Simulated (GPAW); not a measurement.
A calculation with GPAW 26.7.0 of CaZn (ASE script, structure typed inline):

The input run.py:

```python
from ase import Atoms
from ase.dft.bandgap import bandgap
from ase.io import write
from ase.units import GPa
from gpaw import GPAW, PW

atoms = Atoms(['Zn', 'Ca'],
              cell=[[3.918170211, 0.0, 0.0],
                    [-1.9590851055, 3.3932349391, 0.0],
                    [0.0, 0.0, 4.330628]],
              scaled_positions=[[0.6666666667, 0.3333333333, 0.5],
                                [0.0, 0.0, 0.0]],
              pbc=True)

calc = GPAW(mode=PW(600),
            xc='PBE',
            kpts={'size': (8, 8, 6), 'gamma': True},
            occupations={'name': 'fermi-dirac', 'width': 0.05},
            nbands=20,
            convergence={'density': 1e-05, 'energy': 1e-05},
            maxiter=150,
            txt='gpaw.txt')
atoms.calc = calc
energy = atoms.get_potential_energy()
forces = atoms.get_forces()
stress = atoms.get_stress()
calc.write('gs.gpw')
write('result.traj', atoms)
print(f'Energy: {energy:.6f} eV')
print('Forces (eV/A):')
print(forces.round(4))
print('Stress (GPa):', (stress / GPa).round(3))
print('Fermi level:', round(calc.get_fermi_level(), 4), 'eV')
print(f'Gap: {bandgap(calc)[0]:.4f} eV, direct: {bandgap(calc, direct=True)[0]:.4f} eV')
```

Potentials or basis: GPAW PAW data sets (gpaw-data 1.2.1), pw.

Command:

```console
$ OMP_NUM_THREADS=1 python run.py
```

The cell comes from a database or a generator and needn't be the stable form of this composition.

Question: Write the same calculation in another form: native input, Cartesian positions.

Answer: As run:

The input run.py:

```python
from ase.io import read
from gpaw import PW
from gpaw.dft import DFT

atoms = read('CaZn.xyz')

dft = DFT(atoms,
          mode=PW(600),
          xc='PBE',
          kpts={'size': (8, 8, 6), 'gamma': True},
          occupations={'name': 'fermi-dirac', 'width': 0.05},
          nbands=20,
          convergence={'density': 1e-05, 'energy': 1e-05},
          maxiter=150,
          txt='gpaw.txt')
print(f'Energy: {dft.calculate_energy():.6f} eV')
print('Forces (eV/A):')
print(dft.calculate_forces().round(4))
print('Stress (eV/A^3):', dft.calculate_stress().round(6))
dft.write_gpw_file('gs.gpw')
```

File CaZn.xyz:

```xyz
2
Lattice="3.9181702110 0.0000000000 0.0000000000 -1.9590851055 3.3932349391 0.0000000000 0.0000000000 0.0000000000 4.3306280000" Properties=species:S:1:pos:R:3 pbc="T T T"
Zn     1.9590851057      1.1310783129      2.1653140000
Ca     0.0000000000      0.0000000000      0.0000000000
```

Potentials or basis: GPAW PAW data sets (gpaw-data 1.2.1), pw.

Command:

```bash
$ OMP_NUM_THREADS=1 python run.py
```

Both were run:

|  | ASE script, structure typed inline | native input, Cartesian positions |
| --- | --- | --- |
| Pressure | -0.2 GPa | -0.2 GPa |
| Band gap on the k mesh | none (metal or under the smearing width) | none (metal or under the smearing width) |

Keys that steer only the numerical path or the files written may differ.

Of two timed runs behind this (PBE single point; inputs of 2 atoms), the shorter took 30 s of wall time and the longer 31 s, on one thread of Arm Neoverse V1. The hosts were shared with other jobs, which can slow a run.
